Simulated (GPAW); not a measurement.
A run of GPAW 26.7.0 is set up as follows.

run.py

```python
from ase import Atoms
from ase.eos import EquationOfState
from ase.io import Trajectory
from ase.units import GPa
from gpaw import GPAW, PW

atoms = Atoms(['Tb', 'As'],
              cell=[[0.0, 2.912, 2.912],
                    [2.912, 0.0, 2.912],
                    [2.912, 2.912, 0.0]],
              scaled_positions=[[0.5, 0.5, 0.5],
                                [0.0, 0.0, 0.0]],
              pbc=True)
atoms.set_initial_magnetic_moments([6.0, 0.0])

traj = Trajectory('eos.traj', 'w')
volumes, energies = [], []
for x in [0.94, 0.96, 0.98, 1.0, 1.02, 1.04, 1.06]:
    a = atoms.copy()
    a.set_cell(atoms.cell * x**(1 / 3), scale_atoms=True)
    calc = GPAW(mode=PW(800),
                xc='PBE',
                kpts={'size': (8, 8, 8), 'gamma': True},
                occupations={'name': 'fermi-dirac', 'width': 0.05},
                nbands=25,
                convergence={'density': 1e-05, 'energy': 1e-05},
                maxiter=150,
                txt=f'eos-{x:.2f}.txt')
    a.calc = calc
    energies.append(a.get_potential_energy(force_consistent=True))
    volumes.append(a.get_volume())
    p = -a.get_stress()[:3].mean() / GPa
    calc.write(f'eos-{x:.2f}.gpw')
    traj.write(a)
    print(f'{x:.2f} {volumes[-1]:10.4f} A^3 {energies[-1]:14.6f} eV {p:9.3f} GPa', flush=True)

v0, e0, B = EquationOfState(volumes, energies, eos='birchmurnaghan').fit()
print(f'V0 = {v0:.4f} A^3, E0 = {e0:.6f} eV, B0 = {B / GPa:.2f} GPa')
```

Potentials or basis: GPAW PAW data sets (gpaw-data 1.2.1), pw.

The run is started by

```sh
$ OMP_NUM_THREADS=1 python run.py
```

Task: Predict the equilibrium volume.

Result: 25.15 Å³/atom.

Task: What does it give for the pressure derivative of the bulk modulus?

Result: 4.1.

Task: Predict the bulk modulus.

Result: 64 GPa.

Energy against volume, from the lowest point:
```csv
volume (Å³/atom),energy (meV/atom)
23.211,34.26
23.705,18.38
24.199,7.70
24.693,1.72
25.187,0.00
25.681,2.13
26.175,7.75
```

Caveat: one-centre terms of the f shell are cut off; the magnetic or orbital state may not be the lowest; without U or exact exchange the f levels are misplaced, which can close gaps and shift moments and volumes. Zero-point motion and thermal expansion aren't in these numbers.

The PBE equation of state behind this (2 atoms in its input) took 13 min of wall time on one thread of Arm Neoverse V2. The host was shared, so the time is rough.
